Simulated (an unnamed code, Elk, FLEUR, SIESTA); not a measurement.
One calculation of CdSe, 4 ways

```
Cd Se
1.0
     4.30000    0.00000    0.00000
    -2.15000    3.72391    0.00000
     0.00000    0.00000    7.02000
Cd Se
2 2
Cartesian
  2.1500 1.2413 3.5100
  0.0000 2.4826 0.0000
  2.1500 1.2413 6.2127
  0.0000 2.4826 2.7027
```

Alike in all runs: task band structure; functional LDA; k mesh 7 × 7 × 4; occupations fermi-dirac, width 0.05 eV; no spin polarisation; no spin-orbit coupling. LDA stands for any of its common fits. Pressure is positive in compression and, in plane waves, holds the error of the finite cutoff. Gaps are the smaller of the mesh's and the band path's.

```tsv
program and potentials	plane-wave cutoff (eV)	notes	band gap (eV)	pressure (GPa)	largest force (eV/Å)
Elk, all-electron APW+lo	-	-	?	-	?
FLEUR, all-electron, FLAPW	-	-	0.43	-	-
SIESTA, files PseudoDojo sr-lda-0.4.1-standard, DZP (energy shift 0.003 Ry; two zetas on semicore shells)	-	atomic basis	0.66	-1.55	0.297
unnamed code, all-electron LAPW, scalar-relativistic	-	-	0.43	-1.78	0.254
```

Question: Estimate from the other rows what the run with Elk, all-electron APW+lo gave.

Answer: Band gap 0.43 eV; largest force 0.260 eV/Å. The other rows, which needn't bracket it: band gap 0.43 to 0.66; pressure -1.78 to -1.55; largest force 0.254 to 0.297.

Wall times with 4 atoms in the input: LDA band structure in the unnamed code, 50 s on 2 threads. Each time covers all that its run computed. The hosts were shared, so the times are rough. The unnamed code was a development build.
